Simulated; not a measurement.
# TiSe2 (P-3m1): relaxation of cell and atoms with HSE03

Aim: the relaxation of cell and atoms of TiSe2 with HSE03.

The COD entry that gives the cell may itself be a prediction, so a difference from it is no test against experiment.

Everything below comes from runs of the program. Logs are shortened: lines on timing, memory, paths and dates and some standing lists are left out, and cuts for length are marked.

**1. The crystal as given**

It takes space group P-3m1 (No. 164, trigonal). The conventional cell has a = 3.536 Å, b = 3.536 Å, c = 6.004 Å, α = 90.00°, β = 90.00°, γ = 120.00°. Around Se (site symmetry 3m) lie 3 Ti at 2.55 Å. Ti (site symmetry -3m) has 6 Se at 2.55 Å as nearest neighbours.

**2. Relaxation of cell and atoms, HSE03**

The input, input.yaml:

```yaml
crystal:
  lattice:
    - [3.536, 0.0, 0.0]
    - [-1.768, 3.0622658278, 0.0]
    - [0.0, 0.0, 6.004]
  atoms:
    - { symbol: Se, position: [0.6666666667, 0.3333333333, 0.7448] }
    - { symbol: Se, position: [0.3333333333, 0.6666666667, 0.2552] }
    - { symbol: Ti, position: [0.0, 0.0, 0.0] }
hamiltonian:
  xc: { exchange: pbe, correlation: pbe, exx: { coeff: 0.25, omega: 0.3 } }
  pseudopotentials: { kind: paw }
kpoints:
  mp_grid: { grid: [5, 5, 3] }
scf:
  occupations: { method: fermi_dirac, width: 0.05 }
output:
  forces: true
  stress: true
relax:
  f_tol: 0.01
  max_steps: 40
  cell: { stress_tol: 0.05 }
```

Potentials or basis: built-in PAW.

The run is started by

```bash
$ dft run input.yaml --threads 2 --pin off --max-ram 5632MiB --backend cpu --events-out ev --progress --plain --runs-dir out
```

Output:

```text
Warning: RAYON_NUM_THREADS=2 ignored (pool sized by the plan → 2); use --threads N
Engine: dft, aarch64-unknown-linux-gnu
Pseudopotentials: kind: paw
Pseudopotential: Se, paw, valence charge 16, recommended cutoff 420 eV (normal), Se.paw
Pseudopotential: Ti, paw, valence charge 12, recommended cutoff 420 eV (normal), Ti.paw
Functional definition: unnamed
  parameter a_1 = 0.25
  parameter omega_1 = 0.3/angstrom
  exchange = pbe_x + (-a_1)*pbe_x_sr(omega_1) + a_1*exact_x_sr(omega_1)
  correlation = pbe_c
Crystal: 3 atoms, lattice volume = 65.012 Å³
Basis set: ecut = 420 eV, 1287 PW (Γ), exchange–correlation on 48×48×90 points (8 copies of the dense FFT grid, shifted against one another)
Bands: 27, of which v1, the nominal top of the filled ones, is band 22 counted from 1 (21 counted from 0)
Symmetry: 12 space group operations
Space group: P-3m1 (ITA 164), of the structure as read, at distance tolerance 4.0e-5 Å
k-points: 12 of 75
Non-local potential: Se, projectors of the file, l = 0: 2, l = 1: 2, l = 2: 3, l = 3: 1
Non-local potential: Ti, projectors of the file, l = 0: 3, l = 1: 2, l = 2: 3, l = 3: 1
PAW form: soft (Blöchl's): semilocal exchange-correlation on the pseudo side does not see the compensation charge
PAW frozen core: Se, regenerated for the run's functional, and the local potential with it (the file was generated under x = pbe(κ = 0.804, μ = 0.2195149727645171), c = pbe(β = 0.06672455060314922))
PAW frozen core: Ti, regenerated for the run's functional, and the local potential with it (the file was generated under x = pbe(κ = 0.804, μ = 0.2195149727645171), c = pbe(β = 0.06672455060314922))
PAW one-centre angular grid: Se, 590 points (default); XC on 64 Gauss nodes
PAW one-centre angular grid: Ti, 590 points (default); XC on 64 Gauss nodes
Initial density: superposition of atomic densities (neutral atoms: chi_scale 0, normalization atom), corrected by the library's trained network
Initial wavefunctions: pseudopotential atomic-orbital guess
Functional: x = pbe(κ = 0.804, μ = 0.2195149727645171), c = pbe(β = 0.06672455060314922), warm-up for x = pbe(κ = 0.804, μ = 0.2195149727645171) + 0.25 (exact − pbe) at short range (hse, ω = 0.3 Å⁻¹), c = pbe(β = 0.06672455060314922)
SCF iter   1: F=—  HF=-13441.140652 eV  |F-HF|=—  |Δ(HF+E_count)|=         —  Δρ=1.83e-3  dr2=2.01e-3  ethr=1.77e-3  ⟨swp⟩=5.1  Hψ=1176  notcnv=0
preconditioner: auto → none  [insulator: Δε(μ)=0.177 eV  Ē_g=7.187 eV  σ=0.050 eV  W_gap=0.70  n_scr=22 (ndim 8)  ℏωp=18.4 eV  f_vac=0.032  D(μ)=1.12/eV (n_scr^D=2)]
SCF iter   2: F=—  HF=-13441.142022 eV  |F-HF|=—  |Δ(HF+E_count)|=   1.37e-3  Δρ=2.28e-3  dr2=6.81e-3  ethr=4.56e-6  ⟨swp⟩=4.1  Hψ=1064  notcnv=0
SCF iter   3: F=—  HF=-13441.142019 eV  |F-HF|=—  |Δ(HF+E_count)|=   2.62e-6  Δρ=2.03e-3  dr2=5.89e-3  ethr=4.56e-6  ⟨swp⟩=3.8  Hψ=828  notcnv=0
SCF iter   4: F=—  HF=-13441.141533 eV  |F-HF|=—  |Δ(HF+E_count)|=   4.86e-4  Δρ=7.81e-4  dr2=8.33e-4  ethr=4.56e-6  ⟨swp⟩=2.8  Hψ=609  notcnv=0
iter 5 solved again at ethr=6.50e-8 eV; its pass at ethr=1.89e-6 eV (dr2=2.86e-5 eV) is discarded
SCF iter   5: F=—  HF=-13441.141507 eV  |F-HF|=—  |Δ(HF+E_count)|=   2.64e-5  Δρ=1.72e-4  dr2=2.22e-5  ethr=6.50e-8  ⟨swp⟩=3.9  Hψ=1294  notcnv=0
eigensolver tolerance schedule: the retry pair's looser diagonalisation over-reported the residual by 0.29 of it (diagonalisation noise at 0.30 of the residual, at the tolerance the schedule requests for it); recorded, not acted on — ethr = c·dr2/N_el stays at c = 1.0e-1
SCF iter   6: F=—  HF=-13441.141509 eV  |F-HF|=—  |Δ(HF+E_count)|=   2.14e-6  Δρ=3.00e-5  dr2=2.67e-7  ethr=5.04e-8  ⟨swp⟩=3.1  Hψ=623  notcnv=0
SCF iter   7: F=—  HF=-13441.141509 eV  |F-HF|=—  |Δ(HF+E_count)|=   5.31e-7  Δρ=6.53e-6  dr2=1.04e-8  ethr=6.07e-10  ⟨swp⟩=4.1  Hψ=1034  notcnv=0
SCF iter   8: F=—  HF=-13441.141509 eV  |F-HF|=—  |Δ(HF+E_count)|=   1.23e-8  Δρ=2.42e-6  dr2=3.56e-9  ethr=2.36e-11  ⟨swp⟩=3.1  Hψ=868  notcnv=0
SCF iter   9: F=—  HF=-13441.141509 eV  |F-HF|=—  |Δ(HF+E_count)|=  1.86e-10  Δρ=3.27e-7  dr2=7.78e-11  ethr=8.09e-12  ⟨swp⟩=3.0  Hψ=695  notcnv=0
SCF iter  10: F=-13441.141509 eV  HF=-13441.141509 eV  |F-HF|=0.00e0  |Δ(HF+E_count)|=  1.82e-12  Δρ=5.17e-8  dr2=1.83e-12  ethr=1.00e-12  ⟨swp⟩=2.3  Hψ=602  notcnv=0
SCF 1 converged in 10 iterations: F = -13441.141509 eV  dr2 = 1.83e-12
Initial density: handed on by an earlier stage of this run
Initial wavefunctions: those handed on with the density
Functional: x = pbe(κ = 0.804, μ = 0.2195149727645171) + 0.25 (exact − pbe) at short range (hse, ω = 0.3 Å⁻¹), c = pbe(β = 0.06672455060314922)
Exchange kernel: α = 0.2500, screened, ω = 0.3000 Å⁻¹, Wigner–Seitz truncation, v(0) = 502.6072 eV·Å³, q-mesh 5×5×3, nearest image of the exchange supercell L = 17.68 Å, pair-density grid 18×18×27, without the augmentation charges, whose exchange is taken in its separable form by FFT convolution over the k-point mesh (sized by the pseudopotential files, 24×24×45 at the most), smooth part of the exact exchange by density-matrix convolution
Frozen-core exchange: fock
iter 1 solved again at ethr=3.68e-3 eV; its pass at ethr=1.00e-1 eV (dr2=1.62e0 eV) is discarded
SCF iter   1: F=—  HF=-13443.949574 eV  |F-HF|=—  |Δ(HF+E_count)|=         —  Δρ=3.56e-2  dr2=1.81e0  ethr=3.68e-3  ⟨swp⟩=4.0  Hψ=1380  notcnv=0
[... 470 lines left out ...]
SCF iter   6: F=—  HF=-13443.750821 eV  |F-HF|=—  |Δ(HF+E_count)|=   3.17e-7  Δρ=1.31e-6  dr2=2.31e-9  ethr=1.91e-11  ⟨swp⟩=4.2  Hψ=901  notcnv=0  defer=3
SCF iter   7: F=—  HF=-13443.750821 eV  |F-HF|=—  |Δ(HF+E_count)|=   4.25e-8  Δρ=9.87e-7  dr2=1.37e-9  ethr=2.78e-12  ⟨swp⟩=4.8  Hψ=929  notcnv=0  defer=21
SCF iter   8: F=—  HF=-13443.750821 eV  |F-HF|=—  |Δ(HF+E_count)|=  9.46e-11  Δρ=4.05e-7  dr2=9.77e-11  ethr=2.78e-12  ⟨swp⟩=4.1  Hψ=682  notcnv=0  defer=21
SCF iter   9: F=-13443.750467 eV  HF=-13443.750821 eV  |F-HF|=3.54e-4  |Δ(HF+E_count)|=   1.07e-9  Δρ=9.08e-8  dr2=1.31e-11  ethr=1.00e-12  ⟨swp⟩=3.0  Hψ=673  notcnv=0
SCF 38 converged in 9 iterations: F = -13443.750467 eV  dr2 = 1.31e-11
  Residual-converged pass: ⟨swp⟩=4.2  Hψ=1078  notcnv=0  max |occ|·‖R‖ = 8.7e-9 eV (tolerance 1.0e-8 eV)  dr2=1.50e-11  dr2_onsite=9.08e-12  max |Δocc| = 5.9e-13
hybrid outer 1: dexx = +1.359e-7 eV, tail = 1.36e-7 eV
Exchange kernel: α = 0.2500, screened, ω = 0.3000 Å⁻¹, Wigner–Seitz truncation, v(0) = 502.6118 eV·Å³, q-mesh 5×5×3, nearest image of the exchange supercell L = 17.62 Å, pair-density grid 18×18×30, without the augmentation charges, whose exchange is taken in its separable form by FFT convolution over the k-point mesh (sized by the pseudopotential files, 24×24×45 at the most), smooth part of the exact exchange by density-matrix convolution
Frozen-core exchange: fock
SCF iter   1: F=—  HF=-13443.750468 eV  |F-HF|=—  |Δ(HF+E_count)|=         —  Δρ=2.44e-6  dr2=1.23e-8  ethr=2.43e-11  ⟨swp⟩=11.1  Hψ=1111  notcnv=0
preconditioner: auto → none  [metal: Δε(μ)=0.075 eV  Ē_g=8.237 eV  σ=0.050 eV  W_gap=0.34  n_scr=22 (ndim 8)  ℏωp=17.5 eV  f_vac=0.157  D(μ)=1.98/eV (n_scr^D=10)]
SCF iter   2: F=—  HF=-13443.750468 eV  |F-HF|=—  |Δ(HF+E_count)|=   1.03e-8  Δρ=7.90e-7  dr2=2.80e-10  ethr=2.43e-11  ⟨swp⟩=3.0  Hψ=655  notcnv=0
SCF iter   3: F=—  HF=-13443.750468 eV  |F-HF|=—  |Δ(HF+E_count)|=   3.84e-9  Δρ=1.56e-7  dr2=1.18e-10  ethr=1.00e-12  ⟨swp⟩=4.0  Hψ=708  notcnv=0
SCF iter   4: F=-13443.750468 eV  HF=-13443.750468 eV  |F-HF|=3.64e-12  |Δ(HF+E_count)|=   1.50e-9  Δρ=9.87e-8  dr2=8.52e-12  ethr=1.00e-12  ⟨swp⟩=3.7  Hψ=710  notcnv=0
SCF 39 converged in 4 iterations: F = -13443.750468 eV  dr2 = 8.52e-12
  Residual-converged pass: ⟨swp⟩=4.6  Hψ=1086  notcnv=0  max |occ|·‖R‖ = 9.8e-9 eV (tolerance 1.0e-8 eV)  dr2=9.25e-12  dr2_onsite=7.20e-13  max |Δocc| = 4.0e-13
hybrid outer 2: dexx = +2.410e-9 eV, tail = 8.19e-9 eV, Δε = 9.79e-5 eV (about 7.43e-7 eV left of the loop's levels), ΔF = 1.72e-5 eV/Å (tail 4.80e-4)
Exchange kernel: α = 0.2500, screened, ω = 0.3000 Å⁻¹, Wigner–Seitz truncation, v(0) = 502.6118 eV·Å³, q-mesh 5×5×3, nearest image of the exchange supercell L = 17.62 Å, pair-density grid 18×18×30, without the augmentation charges, whose exchange is taken in its separable form by FFT convolution over the k-point mesh (sized by the pseudopotential files, 24×24×45 at the most), smooth part of the exact exchange by density-matrix convolution
Frozen-core exchange: fock
SCF iter   1: F=—  HF=-13443.750468 eV  |F-HF|=—  |Δ(HF+E_count)|=         —  Δρ=1.21e-7  dr2=1.26e-11  ethr=1.04e-12 (applied; sched 1.00e-12)  ⟨swp⟩=11.9  Hψ=928  notcnv=0
SCF iter   2: F=-13443.750468 eV  HF=-13443.750468 eV  |F-HF|=1.46e-11  |Δ(HF+E_count)|=  1.09e-11  Δρ=5.45e-8  dr2=8.94e-13  ethr=1.00e-12  ⟨swp⟩=2.1  Hψ=592  notcnv=0
SCF 40 converged in 2 iterations: F = -13443.750468 eV  dr2 = 8.94e-13
  Residual-converged pass: ⟨swp⟩=3.7  Hψ=1046  notcnv=0  max |occ|·‖R‖ = 9.7e-9 eV (tolerance 1.0e-8 eV)  dr2=8.56e-13  dr2_onsite=4.09e-14  max |Δocc| = 3.0e-13
hybrid outer 3: dexx = +3.411e-13 eV, tail = 2.34e-12 eV, Δε = 1.79e-6 eV (about 1.70e-7 eV left of the loop's levels), ΔF = 1.05e-5 eV/Å (tail 8.47e-5)
relax step  11: F+E_penalty+E_count = -13443.75046785 eV  Δ(F+E_penalty+E_count) = -1.809e-4 eV  max|allowed force component| = 2.629e-3 eV/Å  Δτ_max = 0.0000 Å  P = +0.011 GPa  Ω = 72.381 Å³  stress off target by 1.75e-2 GPa  SCF on the basis re-selected at this cell (its energy is not comparable with the rows above)  (15 SCF iters)
basis re-selected at this cell: Δ(F+E_penalty+E_count) = -1.809e-4 eV, ΔP = -0.004 GPa vs the last step (what re-selecting the basis moved, of the pressure what is left beyond the Pulay correction that the steps carried, after the strain that the cell walked since its last selection, with what the two solves' SCF thresholds leave and, on support functions, any second-order correction that the steps lacked; it is no measure of the basis error at this ecutwfc). This SCF's stress stands 1.75e-2 GPa from its target on what of the cell is left free (relax.cell.stress_tol is 5.00e-2 GPa) and its largest allowed force component is 2.63e-3 eV/Å (relax.f_tol is 1.00e-2 eV/Å): within both
hybrid SCF converged: 3 outer / 15 inner (+0 warm-up), last move |dexx| = 3.41e-13 eV, tail = 2.34e-12 eV
Stability not checked: this state was not tested for a lower state beside it, because the functional holds exact exchange (a hybrid, or Hartree-Fock), whose exchange loop this test does not read (fock_operator; see scf.lower_state_search)
Free energy (F): -13443.750468 eV
Frozen-core exchange: fock
Harris-Foulkes:  -13443.750468 eV  (|F-HF|=1.46e-11)
Internal energy: -13443.735108 eV  (E = F + TS)
E sigma→0 (E₀):  -13443.742788 eV
Entropy (-TS):   -0.015360 eV (-5.120 meV/atom)
Fermi energy:    8.259440 eV
--- Per-component energies (eV) ---
  E_band       = -1111.622185
  E_kinetic    = 507.280567
  E_local      = -6665.431357  (includes V_loc(G=0)·N_el)
  E_nonlocal   = -1189.287695
  E_hartree    = 3199.441144
  E_xc         = -251.340282
  E_vxc        = -259.799735  (∫ρ·V_xc dr)
  E_exx        = -168.358408  (= α·E_x^exact, valence–valence)
  E_paw        = -4753.897656  (= ΣΔE_a)
  E_vpaw       = 433.451638  (= ΣTr[D̂ρ^β])
  E_aug_tail   = -0.001079  (compensation charges beyond the density's cutoff)
  E_ewald      = -4119.828456
  E_core_change = -2.311883  (= ΣΔE_core)
  E_smearing   = -0.015360  (= −TS)
  E_closure    = -0.000000  (closes the sum)
  Σ components = -13443.750468   (vs F -13443.750468, Δ=0.00e0)
--- Forces (eV/Å), atoms counted from 1 ---
  atom   1  Se     0.00000000    -0.00000000    -0.00262872
  atom   2  Se    -0.00000000     0.00000000     0.00262872
  atom   3  Ti     0.00000000    -0.00000000     0.00000000
  max |Σ_I F_I| component: 4.63e-18 eV/Å
--- Stress (GPa, compression-positive) ---
        0.008007       0.000000       0.000000
        0.000000       0.008007      -0.000000
        0.000000      -0.000000       0.017518
  P = ⅓ Tr σ = 0.0112 GPa (0.112 kbar)
--- Band table (eV; the first three rows and the last of 12) ---
  k-point 0: bands = ["-54.4851", "-43.1336", "-43.1336", "-43.1333", "-43.1333", "-43.1124", "-43.1124", "-43.1118", "-43.1118", "-43.1016", "-43.1012", "-29.0894", "-29.0580", "-29.0580", "-7.2621", "-6.0175", "2.4191", "5.2335", "5.2335", "7.0774", "8.3617", "8.3617", "8.8123", "8.8123"]
  k-point 1: bands = ["-54.4851", "-43.1336", "-43.1336", "-43.1333", "-43.1333", "-43.1124", "-43.1124", "-43.1119", "-43.1119", "-43.1016", "-43.1013", "-29.0893", "-29.0580", "-29.0580", "-7.1865", "-6.1380", "2.9268", "5.2418", "5.2418", "5.9444", "8.3235", "8.3235", "8.8104", "8.8104"]
  k-point 2: bands = ["-54.4821", "-43.1333", "-43.1333", "-43.1328", "-43.1326", "-43.1127", "-43.1126", "-43.1119", "-43.1118", "-43.1012", "-43.1009", "-29.0966", "-29.0815", "-29.0669", "-6.8024", "-5.8342", "2.9929", "4.2239", "5.3033", "5.5403", "7.1036", "7.1564", "8.7566", "9.8291"]
  k-point 11: bands = ["-54.4755", "-43.1329", "-43.1323", "-43.1317", "-43.1316", "-43.1128", "-43.1127", "-43.1122", "-43.1121", "-43.1003", "-43.1002", "-29.1552", "-29.1077", "-29.0654", "-5.5062", "-5.4252", "2.6003", "3.2888", "4.4830", "4.7925", "5.2026", "5.5602", "9.2193", "10.0186"]
  guard bands above this table: 3 of the run's 27 bands. The solve was not asked for them (output.publish_guard_bands: true or output.eigenvalues: true publishes all)
--- Relaxed structure (9 steps of the walk, 9 accepted, 2 SCFs on fresh bases) ---
  F+E_penalty+E_count = -13443.75046785 eV   max|allowed force component| = 2.629e-3 eV/Å   (the final SCF, on the basis selected at the relaxed cell)
  cell:  # Å, volume = 72.3808 Å³
    - [3.523947140888076, 1.6174250720191064e-32, 5.329044583548593e-17]
    - [-1.761973570444038, 3.0518277456026146, -1.3322611458871498e-17]
    - [9.048524796247319e-17, 2.6120841134411946e-17, 6.730292180884509]
  atoms:
    - { symbol: Se, position: [0.6666666666666665, 0.3333333333333332, 0.7723675307960399] }
    - { symbol: Se, position: [0.3333333333333332, 0.6666666666666664, 0.22763246920396024] }
    - { symbol: Ti, position: [3.3702926120792854e-34, -2.795214107161947e-35, 5.934729841099874e-67] }
```

Run time: 4.1 min. Hardware: 2 threads of Arm Neoverse V1, shared host; peak memory 1.3 GiB.

What came out:

* Free energy: -13443.7505 eV
* Relaxed volume: 24.13 Å³/atom
* Relaxed cell: a = 3.524 Å, b = 3.524 Å, c = 6.730 Å, α = 90.00°, β = 90.00°, γ = 120.00°
* Space group after relaxing (to 0.05 Å): P-3m1 (No. 164)
* Energy gained by relaxing: 13.4 meV/atom
* Ionic steps: 11
* Pressure after relaxing: 0.0 GPa
* Band gap on the k mesh: none (metal or under the smearing width)

Forces on the atoms (eV/Å):
```
Se   0.000  0.000 -0.003
Se   0.000  0.000  0.003
Ti   0.000  0.000  0.000
```

The path:
```
step  energy change (eV)  largest force (eV/Å)  volume (Å³)
   1              0.0000                0.2322        65.01
   2             -0.0146                0.3975        69.97
   3             -0.0328                0.0343        69.71
   4             -0.0359                0.0192        70.24
   5             -0.0378                0.0157        70.98
   6             -0.0379                0.0003        71.10
   7             -0.0398                0.0006        71.10
   8             -0.0400                0.0031        71.50
   9             -0.0401                0.0034        72.05
  10             -0.0401                0.0027        72.38
  11             -0.0403                0.0026        72.38
```

Final structure:
```
Se Ti
1.0
     3.52395    0.00000    0.00000
    -1.76197    3.05183    0.00000
     0.00000    0.00000    6.73029
Se Ti
2 1
Direct
  0.66667 0.33333 0.77237
  0.33333 0.66667 0.22763
  0.00000 0.00000 0.00000
```

Caveat: the k mesh is coarse (spacing up to 0.41 Å⁻¹), so the values aren't converged, least of all with exact exchange; the plane-wave basis is chosen anew once the cell has moved, so the energies of steps on either side of that aren't comparable; the volume moved by +11 % from the deposited cell, more than functionals usually miss; the PAW data sets come from PBE, with cores solved anew for the run's functional, which leaves a small shift of forces and pressure. Zero-point motion and thermal expansion aren't in these numbers.
